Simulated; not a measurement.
**KScO2: do energies and stresses tell the same story?**

Method: DFT r2SCAN, scalar-relativistic, plane waves, PAW.

Plane waves to 500 eV, a k mesh through Γ of 9×9×9 on the computed 4-atom cell and Gaussian smearing (0.02 eV); no spin polarisation.

Relaxed cell: R-3m, a = 3.213 Å, b = 3.213 Å, c = 18.314 Å, α = 90.00°, β = 90.00°, γ = 120.00°, 4 atoms in the primitive cell. Whether it is the stable form of this composition wasn't checked.

Energies at zero smearing and pressures from the stress tensor, at volumes with shape and atoms relaxed:
```csv
V (Å³/atom),E − E(first) (meV/atom),P (GPa)
12.828,0.00,7.73
13.237,-14.25,3.54
13.646,-18.66,0.00
14.056,-14.72,-3.01
14.465,-3.74,-5.53
```

Q: Check P = −dE/dV between neighbouring volumes, and get the bulk modulus from the pressures alone.

A: With 1 eV/Å³ = 160.2 GPa:
```tsv
middle V (Å³/atom)	−ΔE/ΔV (GPa)	mean P (GPa)
13.032	5.576	5.637
13.442	1.725	1.771
13.851	-1.540	-1.502
14.260	-4.298	-4.268
```

The two differ by 0.06 GPa at most. The mean of two end pressures misses the average over a step by about ΔV² P″/12, up to 0.06 GPa here; with that taken off 0.01 GPa remains. Around V = 13.646 Å³/atom, the two neighbours give B = −V ΔP/ΔV = 13.646 × 6.55 / 0.819 = 109.1 GPa, against B0 = 108.4 GPa from the Birch–Murnaghan fit of the energies.

Cost: 6 runs of about 6.7 core-minutes in all, on Arm Neoverse V1 (shared hosts).